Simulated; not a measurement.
Structure from Materials Project entry mp-23194 (possibly hypothetical), not relaxed further.

An input for LaI2 and the output that it gave: DFT, PBE, all-electron PAW with datasets made for the crystal, scalar-relativistic.

Command: `dft run input.yaml --threads 1 --pin off --max-ram 4096MiB --backend cpu --events-out ev --progress --plain --runs-dir out` The run took 76 s on 1 thread of Arm Neoverse V2, on a shared host, peak memory 1.3 GiB.

```yaml
crystal:
  lattice:
    - [-1.9782529864, 1.9782529864, 7.2389547995]
    - [1.9782529864, -1.9782529864, 7.2389547995]
    - [1.9782529864, 1.9782529864, -7.2389547995]
  atoms:
    - { symbol: La, position: [0.0, 0.0, 0.0] }
    - { symbol: I, position: [0.63131314, 0.63131314, 0.0] }
    - { symbol: I, position: [0.36868686, 0.36868686, 0.0] }
kpoints:
  mp_grid: { grid: [12, 12, 12] }
  band_path:
    path:
      - [0.0, 0.0, 0.0]
      - [0.0, 0.0, 0.5]
      - [0.25, 0.25, 0.25]
      - [0.0, 0.5, 0.0]
      - [0.0, 0.0, 0.0]
      - [0.5, 0.5, -0.5]
      - [0.2686703276, 0.7313296724, -0.2686703276]
      - [-0.2686703276, 0.2686703276, 0.2686703276]
      - [0.0, 0.0, 0.0]
    npoints: 8
scf:
  occupations: { method: fermi_dirac, width: 0.08 }
hamiltonian:
  xc: pbe
  pseudopotentials: { kind: all_electron, datasets: crystal }
output:
  forces: true
  stress: true
  eigenvalues: true
  efg: { contact_densities: true }
```

What the program printed:

```
basis.fft_grid_basis auto: the FFT boxes are laid along the combinations [[1, 0, 1], [0, 1, 1], [0, 0, 1]] of the cell's own vectors, 3.957, 3.957 and 7.761 Å long. The dense box has 24×24×45 points. Along the cell's own vectors, as sized, it would have 45×45×45, 3.52 times as many. Of the 16 symmetry operations that the crystal satisfies within crystal.symmetry.tolerance (time reversal apart; of a slab, those that keep its plane) the dense box along the cell's own vectors carries 16, and the one as laid loses 12 of those. basis.fft_grid_basis: typed keeps the cell's own vectors: state it where this run's energies or levels are differenced outside the engine with another run's, or held beside a run that keeps those vectors.
hamiltonian.pseudopotentials.datasets: crystal makes datasets for this crystal and solves the spheres of its atoms anew in each pass: cutoff 260.0 eV, the density's 1040.0 eV; for an error of 0.50 meV an atom under PBE, 1.5 meV for the cell; an energy difference from a run of another recipe may be off by several times the error for the cell, under r2SCAN by more, where some 0.1 meV an atom stays at smaller errors; I in spheres of 1.376 Å, 7 of its electrons in bands, 10 on its site; La in spheres of 1.376 Å, 11 of its electrons in bands; only band paths and densities of states list, in semicore columns, the levels of the semicore shells that are solved separately: 4d of I
band count auto-derived: 26 (N_el = 25.0; filled up to band 13; 17 by the electrons, moments and atoms)
I, La: output.efg is read without spin–orbit coupling, which moves field gradients at and beside such atoms by some per cent and up to a factor of two; PAW files take it under magnetization.noncollinear and magnetization.spin_orbit
Engine: dft
Pseudopotentials: kind: all_electron
Pseudopotential: La, paw, valence charge 11, recommended cutoff 260 eV (normal), Koelling and Harmon's equation, gaussian nucleus
Pseudopotential: I, paw, valence charge 17, recommended cutoff 260 eV (normal), Koelling and Harmon's equation, gaussian nucleus
Functional definition: PBE
  parameter kappa = 0.804
  parameter beta = 0.06672455060314922
  exchange = pbe_x(kappa = kappa, mu = beta*pi^2/3)
  correlation = pbe_c(beta = beta)
Crystal: 3 atoms, lattice volume = 113.318 Å³
Basis set: ecut = 260 eV, 1095 PW (Γ), FFT grids on a1+a3, a2+a3, a3, exchange–correlation on 48×48×90 points (8 copies of the dense FFT grid, shifted against one another)
Bands: 26, of which v1, the nominal top of the filled ones, is band 13 counted from 1 (12 counted from 0)
Symmetry: 16 space group operations
Space group: I4/mmm (ITA 139), of the structure as read, at distance tolerance 4.8e-5 Å
k-points: 163 of 1728
Non-local potential: La, projectors of the file, l = 0: 2, l = 1: 2, l = 2: 1, l = 3: 2
Non-local potential: I, projectors of the file, l = 0: 1, l = 1: 1
PAW form: soft (Blöchl's): semilocal exchange-correlation on the pseudo side does not see the compensation charge
PAW one-centre angular grid: La, 590 points (default); XC on its mesh's 1849 points in the sphere
PAW one-centre angular grid: I, 110 points (default); XC on its mesh's 1859 points in the sphere
Initial density: superposition of atomic densities (neutral atoms: chi_scale 0, normalization atom)
Initial wavefunctions: pseudopotential atomic-orbital guess
Functional: x = pbe(κ = 0.804, μ = 0.2195149727645171), c = pbe(β = 0.06672455060314922)
iter 1 solved again at ethr=8.91e-3 eV; its pass at ethr=1.00e-1 eV (dr2=2.23e0 eV) is discarded
SCF iter   1: F=—  HF=-618396.610585 eV  |F-HF|=—  |Δ(HF+E_count)|=         —  Δρ=1.70e-2  dr2=1.77e0  ethr=8.91e-3  ⟨swp⟩=3.5  Hψ=26732  notcnv=0
preconditioner: auto → Kerker (q_TF=auto, 2.121 Å⁻¹)  [metal: Δε(μ)=0.009 eV  Ē_g=7.567 eV  σ=0.080 eV  W_gap=0.03  n_scr=20 (ndim 8)  ℏωp=14.4 eV  f_vac=0.000  D(μ)=1.59/eV (n_scr^D=2)]
SCF iter   2: F=—  HF=-618396.407370 eV  |F-HF|=—  |Δ(HF+E_count)|=   2.03e-1  Δρ=1.05e-2  dr2=6.99e-1  ethr=7.10e-3  ⟨swp⟩=2.4  Hψ=8543  notcnv=0  defer=5
SCF iter   3: F=—  HF=-618396.283427 eV  |F-HF|=—  |Δ(HF+E_count)|=   1.24e-1  Δρ=3.78e-3  dr2=1.22e-1  ethr=2.79e-3  ⟨swp⟩=3.3  Hψ=11411  notcnv=0  defer=14
SCF iter   4: F=—  HF=-618396.265098 eV  |F-HF|=—  |Δ(HF+E_count)|=   1.83e-2  Δρ=2.04e-3  dr2=2.04e-2  ethr=4.87e-4  ⟨swp⟩=3.3  Hψ=8941  notcnv=0  defer=15
SCF iter   5: F=—  HF=-618396.266656 eV  |F-HF|=—  |Δ(HF+E_count)|=   1.56e-3  Δρ=9.48e-4  dr2=2.21e-3  ethr=8.14e-5  ⟨swp⟩=3.2  Hψ=7616  notcnv=0  defer=9
SCF iter   6: F=—  HF=-618396.267146 eV  |F-HF|=—  |Δ(HF+E_count)|=   4.90e-4  Δρ=4.22e-4  dr2=2.66e-4  ethr=8.84e-6  ⟨swp⟩=3.0  Hψ=10176  notcnv=0  defer=5
SCF iter   7: F=—  HF=-618396.267212 eV  |F-HF|=—  |Δ(HF+E_count)|=   6.62e-5  Δρ=1.89e-4  dr2=7.87e-5  ethr=1.06e-6  ⟨swp⟩=3.0  Hψ=7376  notcnv=0  defer=3
SCF iter   8: F=—  HF=-618396.267280 eV  |F-HF|=—  |Δ(HF+E_count)|=   6.83e-5  Δρ=7.11e-5  dr2=1.61e-5  ethr=3.15e-7  ⟨swp⟩=3.1  Hψ=8000  notcnv=0  defer=2
SCF iter   9: F=—  HF=-618396.267285 eV  |F-HF|=—  |Δ(HF+E_count)|=   4.54e-6  Δρ=2.32e-5  dr2=1.71e-6  ethr=6.43e-8  ⟨swp⟩=3.0  Hψ=7866  notcnv=0  defer=2
iter 10 solved again at ethr=4.82e-10 eV; its pass at ethr=6.83e-9 eV (dr2=1.20e-7 eV) is discarded
SCF iter  10: F=—  HF=-618396.267285 eV  |F-HF|=—  |Δ(HF+E_count)|=   1.70e-8  Δρ=7.44e-6  dr2=1.21e-7  ethr=4.82e-10  ⟨swp⟩=2.9  Hψ=14540  notcnv=0  defer=2
SCF iter  11: F=-618396.267285 eV  HF=-618396.267285 eV  |F-HF|=1.84e-8  |Δ(HF+E_count)|=   5.25e-8  Δρ=2.49e-6  dr2=1.49e-8  ethr=4.82e-10  ⟨swp⟩=3.1  Hψ=8020  notcnv=0  defer=2
SCF 1 converged in 11 iterations: F = -618396.267285 eV  dr2 = 1.49e-8
  Residual-converged pass: ⟨swp⟩=4.0  Hψ=8916  notcnv=0  max |occ|·‖R‖ = 6.4e-6 eV (tolerance 6.5e-6 eV)  dr2=1.56e-8  dr2_onsite=1.51e-8  max |Δocc| = 7.5e-9
  greatest PAW one-centre occupation: 0.967 electrons in one spin orbital (limit 2), on the La atom at site 0 (counted from 0), in its partial waves of l = 0
NSCF: frozen V_eff on 65 k-points
SCF converged after 11 iterations
Free energy (F): -618396.267285 eV
Harris-Foulkes:  -618396.267285 eV  (|F-HF|=1.84e-8)
Internal energy: -618396.238695 eV  (E = F + TS)
E sigma→0 (E₀):  -618396.252990 eV
Entropy (-TS):   -0.028590 eV (-9.530 meV/atom)
Past the cutoff: the bands carry plane waves up to 1.75 times it, of which those up to 1.5 times it add -0.000096 eV an atom, each by itself; the spheres take 0.000053 eV an atom off the energy for waves past 1.75 times it
By the cutoff:   a pressure is off by up to 0.004 GPa (1.2 times the spheres' own share and the shells' term, over an atom's volume, and 0.004 GPa: a bound that held against runs at twice the plane waves)
Past the cutoffs: a stress includes 0.0004 GPa for waves and charges beyond them, in addition to the slope of what the spheres take
In the spheres:  the bands' charges fall short by 1.9e-6 e at most (sound up to 1e-3), those of shells solved beside the bands by 1.6e-7 e (sound up to 5e-4)
Fermi energy:    11.528797 eV
--- Per-component energies (eV) ---
  The terms above E_closure are by the made datasets' own strengths, without shells solved beside the bands.
--- Forces (eV/Å), atoms counted from 1 ---
  atom   1  La     0.00000000    -0.00000000     0.00000000
  atom   2  I      0.00000000     0.00000000    -0.08260646
  atom   3  I     -0.00000000    -0.00000000     0.08260646
  max |Σ_I F_I| component: 1.39e-17 eV/Å
--- Stress (GPa, compression-positive) ---
        0.019608       0.000000       0.000000
        0.000000       0.019608      -0.000000
        0.000000      -0.000000       0.261994
  P = ⅓ Tr σ = 0.1004 GPa (1.004 kbar)
  It holds what live shells' own plane waves past their cutoff add
--- PAW observables at the nuclei: V_zz in 10²¹ V/m², potentials from the cell's mean, atoms counted from 1 ---
  atom   1  La V_zz =    +7.170794   η = 0.0000   by run symmetry: allowed
            electrostatic potential = -9872.673293 V   contact ρ = 2246625.705014 e/Å³
  atom   2  I  V_zz =    -3.900033   η = 0.0000   by run symmetry: allowed
            electrostatic potential = -8889.546277 V   contact ρ = 1603737.411595 e/Å³
  atom   3  I  V_zz =    -3.900033   η = 0.0000   by run symmetry: allowed
            electrostatic potential = -8889.546277 V   contact ρ = 1603737.411595 e/Å³
--- Band table (eV; the first three rows and the last of 163) ---
  k-point 0: bands = ["-22.1810", "-6.1820", "-5.6233", "-5.6233", "-2.8620", "-2.0952", "5.7904", "8.2855", "8.2855", "8.7732", "8.7732", "8.8889", "10.3131", "12.2043", "12.3525", "12.4865", "12.4865", "12.5244", "12.5911", "12.8056", "12.8056", "13.4405", "14.3433"]
  k-point 1: bands = ["-22.1760", "-6.1571", "-5.6878", "-5.6538", "-2.7624", "-2.1052", "5.9218", "8.0652", "8.2739", "8.3522", "8.5235", "8.8388", "10.6726", "12.2892", "12.3370", "12.4689", "12.4886", "12.5276", "12.5704", "12.8349", "12.8653", "13.8340", "14.3124"]
  k-point 2: bands = ["-22.1625", "-6.0929", "-5.8288", "-5.7359", "-2.5361", "-2.1173", "6.2410", "7.5575", "7.5862", "8.0852", "8.1406", "8.7362", "11.3878", "12.2439", "12.4410", "12.4453", "12.4977", "12.5014", "12.5870", "12.9567", "12.9590", "13.8276", "13.8594"]
  k-point 162: bands = ["-22.1810", "-6.1886", "-5.6233", "-5.6233", "-2.6967", "-2.2854", "6.5780", "7.5805", "8.4757", "8.4757", "8.5647", "8.5647", "10.3015", "12.0771", "12.2172", "12.4807", "12.4807", "12.5242", "12.5907", "12.7845", "12.7845", "14.3452", "14.8046"]
```
